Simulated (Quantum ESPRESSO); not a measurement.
Runs of Quantum ESPRESSO 7.5 on BaO2. The structure is tetragonal, space group I4/mmm (No. 139). The conventional cell has a = 3.802 Å, b = 3.802 Å, c = 6.779 Å, α = 90.00°, β = 90.00°, γ = 90.00°. Ba (site symmetry 4/mmm) has 10 O at 2.65 to 2.79 Å as nearest neighbours. O (site symmetry 4mm) has 1 O at 1.48 Å as nearest neighbours. 

```tsv
level	potentials or basis	form of the LDA correlation	pressure (GPa)	largest force (eV/Å)
WC	GBRV 1.5 PBE	-	(c)	0.10
BLYP	GBRV 1.5 PBE	-	(b)	0.82
AM05	GBRV 1.5 PBE	-	1.0	0.12
LDA	GBRV 1.5 LDA	PZ81	-3.6	(a)
PBEsol	GBRV 1.5 PBEsol	-	-0.3	0.09
```

Alike in all rows: task dielectric tensor; no spin polarisation; cell as given; k mesh 8 × 8 × 8, shifted; cutoff (eV) 612; smearing fermi-dirac 0.05 eV.

Q: Estimate the missing entries.

A: (a) 0.32; (b) 8.8; (c) 0.1.

Caveats: the potentials were made for another functional, which shifts forces and pressure (some runs); the cell is more than 3 GPa from zero pressure, which shifts response properties (some runs).

Cost: 5 timed runs behind this (inputs of 3 atoms) took 12 to 14 min of wall time each (median 13 min), on one thread of Intel Xeon at 2.5 GHz (Skylake/Cascade Lake). The hosts were shared with other jobs.
